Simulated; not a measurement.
## MgO (Fm-3m): gap, valleys and masses

```
Mg O
1.0
     0.00000    2.10217    2.10217
     2.10217    0.00000    2.10217
     2.10217    2.10217    0.00000
Mg O
1 1
Direct
  0.00000 0.00000 0.00000
  0.50000 0.50000 0.50000
```

Conventional cell: a = 4.204 Å, b = 4.204 Å, c = 4.204 Å, α = 90.00°, β = 90.00°, γ = 90.00°. Mg (atom 1) has 6 O at 2.10 Å as nearest neighbours. O (atom 2) is surrounded by 6 Mg at 2.10 Å.

Unless marked otherwise, the numbers come from r²SCAN, all-electron LAPW, scalar-relativistic. k mesh 10×10×10, fixed occupations, basis error target 1 meV/atom. The cell was relaxed by PAW under this functional.

Extrema are searched on a 16×16×16 mesh and refined by Newton steps; masses come from band slopes 0.005 Å⁻¹ away, 1/m* = (1/ħ²) d²E/dk², negative for holes (the finite step makes the lightest masses up to about 3 % heavy). k is in units of the reciprocal vectors.

Question: Where are the band edges, and is the gap direct?

Answer: The valence maximum lies at Gamma (0.000, 0.000, 0.000) and the conduction minimum at Gamma (0.000, 0.000, 0.000), so the generalised Kohn-Sham gap of 5.686 eV is direct.

Question: What are the electron masses at the edge?

Answer: The principal masses are 0.364, 0.364, 0.364 mₑ. One valley has a density-of-states mass (m₁m₂m₃)^(1/3) = 0.364; the direction-averaged conductivity mass 3/Σ(1/mᵢ) is 0.364 mₑ.

Question: Several bands lie at or near the hole edge, or its surface isn't an ellipsoid. What are the masses by direction?

Answer: 

| direction | branch from the edge | its level at the point (eV from the edge) | m*/mₑ |
| --- | --- | --- | --- |
| 100 | 1 | 0.000 | -2.07 |
| 100 | 2 | 0.000 | -2.07 |
| 100 | 3 | 0.000 | -0.418 |
| 110 | 1 | 0.000 | -5.36 |
| 110 | 2 | 0.000 | -2.07 |
| 110 | 3 | 0.000 | -0.372 |
| 111 | 1 | 0.000 | -3.51 |
| 111 | 2 | 0.000 | -3.51 |
| 111 | 3 | 0.000 | -0.359 |
| 11-2 | 1 | 0.000 | -3.61 |
| 11-2 | 2 | 0.000 | -2.61 |
| 11-2 | 3 | 0.000 | -0.371 |

Question: Along the Cartesian direction 001 the conduction slope is 0.1047 eV·Å one step out. What is it four steps out, and what does that say?

Answer: 0.4182 eV·Å, 3.994 times the first; a parabola would give 4, so the band is nearly parabolic here.

Question: What electronic dielectric constant and refractive index follow from the same bands (independent particles)?

Answer: ε∞ = (2.93, 2.93, 2.93), so n ≈ √ε∞ = 1.71 (mean over directions) well under the gap and the normal reflectivity is ((n − 1)/(n + 1))² = 0.069. Local fields, left out here, lower ε∞ by several per cent.

Question: What gap does PAW give in the same cell?

Answer: 5.685 eV, -1 meV from the LAPW value.

Question: Cells strained by ±0.5 % (all lengths, zz alone, equal engineering shears γ in yz, zx, xy; ions relaxed) give deformation potentials. How do the edge levels move, in eV per unit strain against the centre of the top valence set?

Answer: 

```json
{"point": "Gamma", "k": "0.00 0.00 0.00", "side": "valence", "bands": "3", "level (eV)": "0.000", "d/dlnV": "0.00", "d/dε_zz": "0.00", "d/dγ": "0.00*", "split/ε_zz": "2.17", "split/γ": "11.45"}
{"point": "Gamma", "k": "0.00 0.00 0.00", "side": "conduction", "bands": "1", "level (eV)": "5.686", "d/dlnV": "-10.19", "d/dε_zz": "-10.19", "d/dγ": "0.00*", "split/ε_zz": "–", "split/γ": "–"}
{"point": "X", "k": "-0.50 0.00 -0.50", "side": "valence", "bands": "2", "level (eV)": "-1.374", "d/dlnV": "1.40", "d/dε_zz": "-0.05", "d/dγ": "0.00*", "split/ε_zz": "6.27", "split/γ": "12.25"}
{"point": "X", "k": "-0.50 0.00 -0.50", "side": "conduction", "bands": "1", "level (eV)": "10.063", "d/dlnV": "-1.46", "d/dε_zz": "-5.04", "d/dγ": "0.00*", "split/ε_zz": "–", "split/γ": "–"}
{"point": "X", "k": "-0.50 -0.50 0.00", "side": "valence", "bands": "2", "level (eV)": "-1.374", "d/dlnV": "1.40", "d/dε_zz": "4.31", "d/dγ": "0.00*", "split/ε_zz": "0.00", "split/γ": "12.25"}
{"point": "X", "k": "-0.50 -0.50 0.00", "side": "conduction", "bands": "1", "level (eV)": "10.063", "d/dlnV": "-1.46", "d/dε_zz": "5.72", "d/dγ": "0.00*", "split/ε_zz": "–", "split/γ": "–"}
{"point": "L", "k": "-0.50 0.00 0.00", "side": "valence", "bands": "2", "level (eV)": "-0.677", "d/dlnV": "1.13", "d/dε_zz": "1.13", "d/dγ": "-2.24", "split/ε_zz": "2.16", "split/γ": "8.12"}
{"point": "L", "k": "-0.50 0.00 0.00", "side": "conduction", "bands": "1", "level (eV)": "8.865", "d/dlnV": "-6.71", "d/dε_zz": "-6.71", "d/dγ": "-3.54", "split/ε_zz": "–", "split/γ": "–"}
{"point": "L", "k": "-0.50 -0.50 -0.50", "side": "valence", "bands": "2", "level (eV)": "-0.677", "d/dlnV": "1.13", "d/dε_zz": "1.13", "d/dγ": "6.70", "split/ε_zz": "2.16", "split/γ": "0.00"}
{"point": "L", "k": "-0.50 -0.50 -0.50", "side": "conduction", "bands": "1", "level (eV)": "8.865", "d/dlnV": "-6.71", "d/dε_zz": "-6.71", "d/dγ": "10.62", "split/ε_zz": "–", "split/γ": "–"}
```

For the triplet at Γ the single level moves against the pair by 3bε_zz and by 3√3 d (γ/2), so b = 0.72 eV and d = -4.41 eV.

Sets with another level within 0.15 eV are left out, since it mixes in under strain; the reference set stays in any case. Entries marked * vanish by symmetry to first order; what they show is the residue of the finite step. These cells use a basis error target of 0.5 meV/atom.

Known limits: semilocal gaps are low, and what follows the gap (onsets, screening, light masses) shifts with it; without spin-orbit coupling, bands that meet at the valence top are not the light and heavy holes of experiment; the frozen-core PAW files of the compared runs were fitted under PBE, their cores solved anew for this functional.

Timing: 12 timed runs behind this (inputs of 2 atoms) took 1.6 to 29 s of wall time each (median 11 s), on one thread of Intel Xeon 6975P-C (Granite Rapids). Among them: r2SCAN band structure, 29 s. Launch command: `dft run input.yaml --threads 1 --pin off --max-ram 3072MiB --backend cpu --events-out ev --progress --plain --runs-dir out`. The hosts were shared, so the times are rough. The program was a development build.
